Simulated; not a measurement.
**LuH2 (fluorite): zero-pressure volume and bulk modulus with BLYP**

What volume and stiffness does BLYP give for LuH2 (fluorite)?

Method: DFT BLYP, scalar-relativistic, plane waves, PAW.

**Measured values to compare with.**

“Stabilization of High‐Pressure Phase of Face‐Centered Cubic Lutetium Trihydride at Ambient Conditions”, 2024, pmc:11304239 reports, for a powder of LuH2: lattice constant a 5.036 ± 0.001 Å.

The runs below are set against these values where they give the same quantity.

## Step 1: The starting structure

The structure is cubic, space group Fm-3m (No. 225). Conventional cell: a = 5.033 Å, b = 5.033 Å, c = 5.033 Å, α = 90.00°, β = 90.00°, γ = 90.00°. Lu (site symmetry m-3m) has 8 H at 2.18 Å as nearest neighbours. H (site symmetry -43m) is surrounded by 4 Lu at 2.18 Å.

Coordinates:

```cif
data_structure
_symmetry_space_group_name_H-M 'Fm-3m'
_symmetry_Int_Tables_number 225
_cell_length_a 5.0330
_cell_length_b 5.0330
_cell_length_c 5.0330
_cell_angle_alpha 90.000
_cell_angle_beta 90.000
_cell_angle_gamma 90.000
_cell_volume 127.49
loop_
_atom_site_label
_atom_site_type_symbol
_atom_site_symmetry_multiplicity
_atom_site_Wyckoff_symbol
_atom_site_fract_x
_atom_site_fract_y
_atom_site_fract_z
_atom_site_occupancy
Lu1 Lu 4 a 0.00000 0.00000 0.00000 1
H1 H 8 c 0.25000 0.75000 0.75000 1
```

An earlier run on this cell at PBE gave -0.67 GPa at 10.624 Å³/atom (8×8×8 mesh), no gap.

## Step 2: At the given cell

input.yaml reads:

```yaml
crystal:
  lattice:
    - [0.0, 2.5165015071, 2.5165015071]
    - [2.5165015071, 0.0, 2.5165015071]
    - [2.5165015071, 2.5165015071, 0.0]
  atoms:
    - { symbol: Lu, position: [0.0, 0.0, 0.0] }
    - { symbol: H, position: [0.25, 0.25, 0.25] }
    - { symbol: H, position: [0.75, 0.75, 0.75] }
basis:
  ecutwfc: 420
  ecutrho_ratio: 4
kpoints:
  mp_grid: { grid: [8, 8, 8] }
hamiltonian:
  xc: blyp
scf:
  occupations: { method: gaussian, width: 0.05 }
output:
  forces: true
  stress: true
  eigenvalues: true
```

Launch:

```bash
dft run input.yaml --threads 4 --pin off --max-ram 6144MiB --backend cpu --events-out ev --progress --plain --runs-dir out
```

What it wrote:

```text
Warning: RAYON_NUM_THREADS=4 ignored (pool sized by the plan → 4); use --threads N
Engine: dft, aarch64-unknown-linux-gnu
Pseudopotentials: kind: paw
Pseudopotential: Lu, paw, valence charge 25, recommended cutoff 420 eV (normal), Lu.paw
Pseudopotential: H, paw, valence charge 1, recommended cutoff 420 eV (normal), H.paw
Functional definition: BLYP
  parameter beta = 0.0042
  parameter a = 0.04918
  parameter b = 0.132
  parameter c = 0.2533
  parameter d = 0.349
  exchange = b88_x(beta = beta)
  correlation = lyp_c(a = a, b = b, c = c, d = d)
Crystal: 3 atoms, lattice volume = 31.873 Å³
Basis set: ecut = 420 eV, 609 PW (Γ), exchange–correlation on 48×48×48 points (8 copies of the dense FFT grid, shifted against one another)
Bands: 18, of which v1, the nominal top of the filled ones, is band 14 counted from 1 (13 counted from 0)
Symmetry: 48 space group operations
Space group: Fm-3m (ITA 225), of the structure as read, at distance tolerance 3.2e-5 Å
k-points: 29 of 512
Non-local potential: Lu, projectors of the file, l = 0: 3, l = 1: 2, l = 2: 2, l = 3: 3
Non-local potential: H, projectors of the file, l = 0: 2, l = 1: 1
PAW form: soft (Blöchl's): semilocal exchange-correlation on the pseudo side does not see the compensation charge
PAW frozen core: Lu, regenerated for the run's functional, and the local potential with it (the file was generated under x = pbe(κ = 0.804, μ = 0.2195149727645171), c = pbe(β = 0.06672455060314922))
PAW one-centre angular grid: Lu, 590 points (default); XC on 64 Gauss nodes
PAW one-centre angular grid: H, 110 points (default); XC on 64 Gauss nodes
Initial density: superposition of atomic densities (neutral atoms: chi_scale 0, normalization atom), corrected by the library's trained network
Initial wavefunctions: pseudopotential atomic-orbital guess
Functional: x = b88, c = lyp
SCF iter   1: F=—  HF=-14789.622432 eV  |F-HF|=—  |Δ(HF+E_count)|=         —  Δρ=1.12e-2  dr2=3.03e-2  ethr=1.77e-3  ⟨swp⟩=5.3  Hψ=2998  notcnv=0
preconditioner: auto → none  [insulator: Δε(μ)=0.076 eV  Ē_g=14.371 eV  σ=0.050 eV  W_gap=0.71  n_scr=14 (ndim 8)  ℏωp=32.9 eV  f_vac=0.000  D(μ)=1.69/eV (n_scr^D=14)  ε∞_Penn≈6.2]
SCF iter   2: F=—  HF=-14789.611819 eV  |F-HF|=—  |Δ(HF+E_count)|=   1.06e-2  Δρ=3.91e-3  dr2=4.07e-3  ethr=1.12e-4  ⟨swp⟩=3.1  Hψ=1347  notcnv=0  defer=14
SCF iter   3: F=—  HF=-14789.610939 eV  |F-HF|=—  |Δ(HF+E_count)|=   8.80e-4  Δρ=2.03e-3  dr2=8.37e-4  ethr=1.51e-5  ⟨swp⟩=3.4  Hψ=1321  notcnv=0  defer=14
SCF iter   4: F=—  HF=-14789.610102 eV  |F-HF|=—  |Δ(HF+E_count)|=   8.37e-4  Δρ=3.48e-4  dr2=3.21e-5  ethr=3.10e-6  ⟨swp⟩=3.2  Hψ=1437  notcnv=0  defer=14
SCF iter   5: F=—  HF=-14789.610057 eV  |F-HF|=—  |Δ(HF+E_count)|=   4.55e-5  Δρ=1.19e-4  dr2=3.19e-6  ethr=1.19e-7  ⟨swp⟩=2.3  Hψ=953  notcnv=0  defer=14
SCF iter   6: F=—  HF=-14789.610056 eV  |F-HF|=—  |Δ(HF+E_count)|=   7.25e-7  Δρ=3.77e-5  dr2=2.29e-7  ethr=1.18e-8  ⟨swp⟩=2.9  Hψ=1064  notcnv=0  defer=14
SCF iter   7: F=-14789.610056 eV  HF=-14789.610056 eV  |F-HF|=1.14e-9  |Δ(HF+E_count)|=   1.82e-7  Δρ=2.78e-6  dr2=1.68e-9  ethr=3.70e-10  ⟨swp⟩=10.4  Hψ=3348  notcnv=0
SCF 1 converged in 7 iterations: F = -14789.610056 eV  dr2 = 1.68e-9
SCF converged after 7 iterations
Free energy (F): -14789.610056 eV
Harris-Foulkes:  -14789.610056 eV  (|F-HF|=1.14e-9)
Internal energy: -14789.607789 eV  (E = F + TS)
E sigma→0 (E₀):  -14789.608923 eV
Entropy (-TS):   -0.002267 eV (-0.756 meV/atom)
Fermi energy:    13.922523 eV
--- Per-component energies (eV) ---
  E_band       = 3.929958
  E_kinetic    = 449.891069
  E_local      = -6796.458929  (includes V_loc(G=0)·N_el)
  E_nonlocal   = 574.002739
  E_hartree    = 2850.379213
  E_xc         = -235.439165
  E_vxc        = -280.177386  (∫ρ·V_xc dr)
  E_paw        = -7401.844256  (= ΣΔE_a)
  E_vpaw       = 355.914275  (= ΣTr[D̂ρ^β])
  E_aug_tail   = -0.002502  (compensation charges beyond the density's cutoff)
  E_ewald      = -4230.170966
  E_core_change = 0.035008  (= ΣΔE_core)
  E_smearing   = -0.002267  (= −TS)
  E_closure    = -0.000000  (closes the sum)
  Σ components = -14789.610056   (vs F -14789.610056, Δ=0.00e0)
--- Forces (eV/Å), atoms counted from 1 ---
  atom   1  Lu    -0.00000000     0.00000000     0.00000000
  atom   2  H      0.00000000     0.00000000     0.00000000
  atom   3  H      0.00000000     0.00000000     0.00000000
  max |Σ_I F_I| component: 5.78e-19 eV/Å
--- Stress (GPa, compression-positive) ---
        1.993653       0.000000      -0.000000
       -0.000000       1.993653      -0.000000
       -0.000000       0.000000       1.993653
  P = ⅓ Tr σ = 1.9937 GPa (19.937 kbar)
--- Band table (eV; the first three rows and the last of 29) ---
  k-point 0: bands = ["-42.5583", "-13.0957", "-13.0957", "-13.0957", "4.4600", "8.3852", "8.7119", "8.7119", "8.7119", "8.7809", "8.7809", "8.7809", "12.8609", "15.1831", "15.1831", "15.1831", "17.8661", "17.8661"]
  k-point 1: bands = ["-42.5552", "-13.1611", "-13.1037", "-13.1037", "4.8098", "8.3823", "8.7104", "8.7178", "8.7178", "8.7700", "8.7700", "8.7813", "11.7490", "15.3686", "15.3686", "16.6989", "17.6728", "17.6728"]
  k-point 2: bands = ["-42.5477", "-13.3147", "-13.1230", "-13.1230", "5.7101", "8.3773", "8.7119", "8.7281", "8.7281", "8.7504", "8.7504", "8.7822", "10.4807", "15.5676", "15.5676", "17.7268", "17.7268", "18.6580"]
  k-point 28: bands = ["-42.5301", "-13.3783", "-13.3783", "-13.2418", "8.4060", "8.4060", "8.7113", "8.7191", "8.7191", "8.7453", "8.7482", "9.1118", "9.1118", "12.8698", "15.5650", "19.6437", "20.2139", "20.2236"]
```

Wall time 0.6 s (4 threads of Arm Neoverse V1, shared host); peak memory 0.29 GiB.

Result: volume 10.624 Å³/atom, pressure 1.99 GPa, no gap.

## Step 3: Stepping to 10.766 Å³/atom

Changes to input.yaml since step 2:

```diff
@@ -2,5 +2,5 @@
   lattice:
-    - [0.0, 2.5165015071, 2.5165015071]
-    - [2.5165015071, 0.0, 2.5165015071]
-    - [2.5165015071, 2.5165015071, 0.0]
+    - [0.0, 2.5276014336, 2.5276014336]
+    - [2.5276014336, 0.0, 2.5276014336]
+    - [2.5276014336, 2.5276014336, 0.0]
   atoms:
```

Launch:

```bash
dft run input.yaml --threads 4 --pin off --max-ram 6144MiB --backend cpu --events-out ev --progress --plain --runs-dir out
```

What it wrote:

```text
Warning: RAYON_NUM_THREADS=4 ignored (pool sized by the plan → 4); use --threads N
[... 12 set-up lines as earlier in the session ...]
Crystal: 3 atoms, lattice volume = 32.297 Å³
Basis set: ecut = 420 eV, 609 PW (Γ), exchange–correlation on 48×48×48 points (8 copies of the dense FFT grid, shifted against one another)
Bands: 18, of which v1, the nominal top of the filled ones, is band 14 counted from 1 (13 counted from 0)
[... 2 set-up lines as earlier in the session ...]
k-points: 29 of 512
[... 9 set-up lines as earlier in the session ...]
SCF iter   1: F=—  HF=-14789.626384 eV  |F-HF|=—  |Δ(HF+E_count)|=         —  Δρ=1.12e-2  dr2=3.03e-2  ethr=1.77e-3  ⟨swp⟩=5.2  Hψ=2992  notcnv=0
preconditioner: auto → none  [insulator: Δε(μ)=0.076 eV  Ē_g=14.337 eV  σ=0.050 eV  W_gap=0.71  n_scr=14 (ndim 8)  ℏωp=32.7 eV  f_vac=0.000  D(μ)=1.68/eV (n_scr^D=14)  ε∞_Penn≈6.2]
SCF iter   2: F=—  HF=-14789.615382 eV  |F-HF|=—  |Δ(HF+E_count)|=   1.10e-2  Δρ=3.84e-3  dr2=3.99e-3  ethr=1.12e-4  ⟨swp⟩=3.0  Hψ=1350  notcnv=0  defer=14
SCF iter   3: F=—  HF=-14789.614467 eV  |F-HF|=—  |Δ(HF+E_count)|=   9.15e-4  Δρ=1.94e-3  dr2=7.76e-4  ethr=1.48e-5  ⟨swp⟩=3.6  Hψ=1326  notcnv=0  defer=14
SCF iter   4: F=—  HF=-14789.613728 eV  |F-HF|=—  |Δ(HF+E_count)|=   7.39e-4  Δρ=3.41e-4  dr2=3.09e-5  ethr=2.87e-6  ⟨swp⟩=3.1  Hψ=1422  notcnv=0  defer=14
SCF iter   5: F=—  HF=-14789.613679 eV  |F-HF|=—  |Δ(HF+E_count)|=   4.97e-5  Δρ=1.04e-4  dr2=2.41e-6  ethr=1.14e-7  ⟨swp⟩=2.4  Hψ=984  notcnv=0  defer=14
SCF iter   6: F=—  HF=-14789.613678 eV  |F-HF|=—  |Δ(HF+E_count)|=   5.05e-7  Δρ=3.38e-5  dr2=1.81e-7  ethr=8.92e-9  ⟨swp⟩=2.4  Hψ=1003  notcnv=0  defer=14
SCF iter   7: F=-14789.613678 eV  HF=-14789.613678 eV  |F-HF|=4.33e-10  |Δ(HF+E_count)|=   1.68e-7  Δρ=2.24e-6  dr2=9.50e-10  ethr=3.70e-10  ⟨swp⟩=10.6  Hψ=3294  notcnv=0
SCF 1 converged in 7 iterations: F = -14789.613678 eV  dr2 = 9.50e-10
SCF converged after 7 iterations
Free energy (F): -14789.613678 eV
Harris-Foulkes:  -14789.613678 eV  (|F-HF|=4.33e-10)
Internal energy: -14789.611419 eV  (E = F + TS)
E sigma→0 (E₀):  -14789.612549 eV
Entropy (-TS):   -0.002259 eV (-0.753 meV/atom)
Fermi energy:    13.735782 eV
--- Per-component energies (eV) ---
  E_band       = -2.005045
  E_kinetic    = 449.314814
  E_local      = -6827.208365  (includes V_loc(G=0)·N_el)
  E_nonlocal   = 573.998428
  E_hartree    = 2862.857482
  E_xc         = -235.238895
  E_vxc        = -279.909454  (∫ρ·V_xc dr)
  E_paw        = -7401.773071  (= ΣΔE_a)
  E_vpaw       = 356.086139  (= ΣTr[D̂ρ^β])
  E_aug_tail   = -0.002590  (compensation charges beyond the density's cutoff)
  E_ewald      = -4211.594230
  E_core_change = 0.035008  (= ΣΔE_core)
  E_smearing   = -0.002259  (= −TS)
  E_closure    = 0.000000  (closes the sum)
  Σ components = -14789.613678   (vs F -14789.613678, Δ=0.00e0)
--- Forces (eV/Å), atoms counted from 1 ---
  atom   1  Lu    -0.00000000     0.00000000    -0.00000000
  atom   2  H      0.00000000    -0.00000000     0.00000000
  atom   3  H      0.00000000     0.00000000    -0.00000000
  max |Σ_I F_I| component: 3.25e-19 eV/Å
--- Stress (GPa, compression-positive) ---
        0.784147      -0.000000      -0.000000
       -0.000000       0.784147       0.000000
        0.000000       0.000000       0.784147
  P = ⅓ Tr σ = 0.7841 GPa (7.841 kbar)
--- Band table (eV; the first three rows and the last of 29) ---
  k-point 0: bands = ["-42.7907", "-13.3317", "-13.3317", "-13.3317", "4.3222", "8.1687", "8.4815", "8.4815", "8.4815", "8.5480", "8.5480", "8.5480", "12.6405", "14.9801", "14.9801", "14.9801", "17.6220", "17.6220"]
  k-point 1: bands = ["-42.7878", "-13.3939", "-13.3394", "-13.3394", "4.6666", "8.1671", "8.4801", "8.4872", "8.4872", "8.5375", "8.5375", "8.5483", "11.5476", "15.1627", "15.1627", "16.4689", "17.4329", "17.4329"]
  k-point 2: bands = ["-42.7808", "-13.5401", "-13.3578", "-13.3578", "5.5555", "8.1655", "8.4818", "8.4971", "8.4971", "8.5186", "8.5186", "8.5492", "10.2862", "15.3594", "15.3594", "17.4865", "17.4865", "18.4095"]
  k-point 28: bands = ["-42.7643", "-13.6010", "-13.6010", "-13.4711", "8.2074", "8.2074", "8.4811", "8.4883", "8.4883", "8.5133", "8.5166", "8.9025", "8.9025", "12.6943", "15.3317", "19.3677", "19.9065", "19.9385"]
```

It took 0.59 s on 4 threads of Arm Neoverse V1, shared host; peak memory 0.29 GiB.

Result: volume 10.766 Å³/atom, pressure 0.78 GPa, metallic.

## Step 4: Stepping to 10.863 Å³/atom

Changes to input.yaml since step 3:

```diff
@@ -2,5 +2,5 @@
   lattice:
-    - [0.0, 2.5276014336, 2.5276014336]
-    - [2.5276014336, 0.0, 2.5276014336]
-    - [2.5276014336, 2.5276014336, 0.0]
+    - [0.0, 2.5351950108, 2.5351950108]
+    - [2.5351950108, 0.0, 2.5351950108]
+    - [2.5351950108, 2.5351950108, 0.0]
   atoms:
```

Launch:

```bash
dft run input.yaml --threads 4 --pin off --max-ram 6144MiB --backend cpu --events-out ev --progress --plain --runs-dir out
```

What it wrote:

```text
Warning: RAYON_NUM_THREADS=4 ignored (pool sized by the plan → 4); use --threads N
[... 12 set-up lines as earlier in the session ...]
Crystal: 3 atoms, lattice volume = 32.588 Å³
Basis set: ecut = 420 eV, 609 PW (Γ), exchange–correlation on 48×48×48 points (8 copies of the dense FFT grid, shifted against one another)
Bands: 18, of which v1, the nominal top of the filled ones, is band 14 counted from 1 (13 counted from 0)
[... 2 set-up lines as earlier in the session ...]
k-points: 29 of 512
[... 9 set-up lines as earlier in the session ...]
SCF iter   1: F=—  HF=-14789.627028 eV  |F-HF|=—  |Δ(HF+E_count)|=         —  Δρ=1.11e-2  dr2=3.03e-2  ethr=1.77e-3  ⟨swp⟩=5.3  Hψ=3027  notcnv=0
preconditioner: auto → none  [insulator: Δε(μ)=0.076 eV  Ē_g=14.314 eV  σ=0.050 eV  W_gap=0.71  n_scr=14 (ndim 8)  ℏωp=32.5 eV  f_vac=0.000  D(μ)=1.68/eV (n_scr^D=14)  ε∞_Penn≈6.2]
SCF iter   2: F=—  HF=-14789.616113 eV  |F-HF|=—  |Δ(HF+E_count)|=   1.09e-2  Δρ=3.82e-3  dr2=4.00e-3  ethr=1.12e-4  ⟨swp⟩=3.1  Hψ=1359  notcnv=0  defer=14
SCF iter   3: F=—  HF=-14789.615141 eV  |F-HF|=—  |Δ(HF+E_count)|=   9.72e-4  Δρ=1.97e-3  dr2=8.02e-4  ethr=1.48e-5  ⟨swp⟩=3.2  Hψ=1294  notcnv=0  defer=14
SCF iter   4: F=—  HF=-14789.614376 eV  |F-HF|=—  |Δ(HF+E_count)|=   7.65e-4  Δρ=3.43e-4  dr2=3.24e-5  ethr=2.97e-6  ⟨swp⟩=3.2  Hψ=1483  notcnv=0  defer=14
SCF iter   5: F=—  HF=-14789.614324 eV  |F-HF|=—  |Δ(HF+E_count)|=   5.21e-5  Δρ=1.17e-4  dr2=3.19e-6  ethr=1.20e-7  ⟨swp⟩=2.3  Hψ=938  notcnv=0  defer=14
SCF iter   6: F=—  HF=-14789.614323 eV  |F-HF|=—  |Δ(HF+E_count)|=   7.77e-7  Δρ=3.60e-5  dr2=2.10e-7  ethr=1.18e-8  ⟨swp⟩=2.9  Hψ=1128  notcnv=0  defer=14
SCF iter   7: F=-14789.614323 eV  HF=-14789.614323 eV  |F-HF|=2.75e-10  |Δ(HF+E_count)|=   1.83e-7  Δρ=2.76e-6  dr2=1.64e-9  ethr=3.70e-10  ⟨swp⟩=10.6  Hψ=3373  notcnv=0
SCF 1 converged in 7 iterations: F = -14789.614323 eV  dr2 = 1.64e-9
SCF converged after 7 iterations
Free energy (F): -14789.614323 eV
Harris-Foulkes:  -14789.614323 eV  (|F-HF|=2.75e-10)
Internal energy: -14789.612070 eV  (E = F + TS)
E sigma→0 (E₀):  -14789.613197 eV
Entropy (-TS):   -0.002253 eV (-0.751 meV/atom)
Fermi energy:    13.609663 eV
--- Per-component energies (eV) ---
  E_band       = -6.018224
  E_kinetic    = 448.928417
  E_local      = -6848.104744  (includes V_loc(G=0)·N_el)
  E_nonlocal   = 573.995102
  E_hartree    = 2871.345790
  E_xc         = -235.103891
  E_vxc        = -279.728825  (∫ρ·V_xc dr)
  E_paw        = -7401.725705  (= ΣΔE_a)
  E_vpaw       = 356.200987  (= ΣTr[D̂ρ^β])
  E_aug_tail   = -0.002651  (compensation charges beyond the density's cutoff)
  E_ewald      = -4198.979395
  E_core_change = 0.035008  (= ΣΔE_core)
  E_smearing   = -0.002253  (= −TS)
  E_closure    = 0.000000  (closes the sum)
  Σ components = -14789.614323   (vs F -14789.614323, Δ=0.00e0)
--- Forces (eV/Å), atoms counted from 1 ---
  atom   1  Lu    -0.00000000     0.00000000     0.00000000
  atom   2  H      0.00000000    -0.00000000     0.00000000
  atom   3  H     -0.00000000     0.00000000    -0.00000000
  max |Σ_I F_I| component: 3.61e-20 eV/Å
--- Stress (GPa, compression-positive) ---
       -0.006317       0.000000      -0.000000
       -0.000000      -0.006317       0.000000
        0.000000      -0.000000      -0.006317
  P = ⅓ Tr σ = -0.0063 GPa (-0.063 kbar)
--- Band table (eV; the first three rows and the last of 29) ---
  k-point 0: bands = ["-42.9480", "-13.4913", "-13.4913", "-13.4913", "4.2297", "8.0221", "8.3256", "8.3256", "8.3256", "8.3904", "8.3904", "8.3904", "12.4920", "14.8429", "14.8429", "14.8429", "17.4570", "17.4570"]
  k-point 1: bands = ["-42.9452", "-13.5514", "-13.4988", "-13.4988", "4.5703", "8.0213", "8.3243", "8.3311", "8.3311", "8.3802", "8.3802", "8.3907", "11.4118", "15.0236", "15.0236", "16.3136", "17.2708", "17.2708"]
  k-point 2: bands = ["-42.9385", "-13.6927", "-13.5166", "-13.5166", "5.4518", "8.0219", "8.3261", "8.3408", "8.3408", "8.3617", "8.3617", "8.3915", "10.1554", "15.2187", "15.2187", "17.3241", "17.3241", "18.2417"]
  k-point 28: bands = ["-42.9228", "-13.7518", "-13.7518", "-13.6263", "8.0721", "8.0721", "8.3254", "8.3322", "8.3322", "8.3564", "8.3598", "8.7627", "8.7627", "12.5759", "15.1741", "19.1813", "19.6993", "19.7461"]
```

It took 0.6 s on 4 threads of Arm Neoverse V1, shared host; peak memory 0.29 GiB.

Result: volume 10.863 Å³/atom, pressure -0.01 GPa, no gap.

(Part 1 of 2 ends here.)
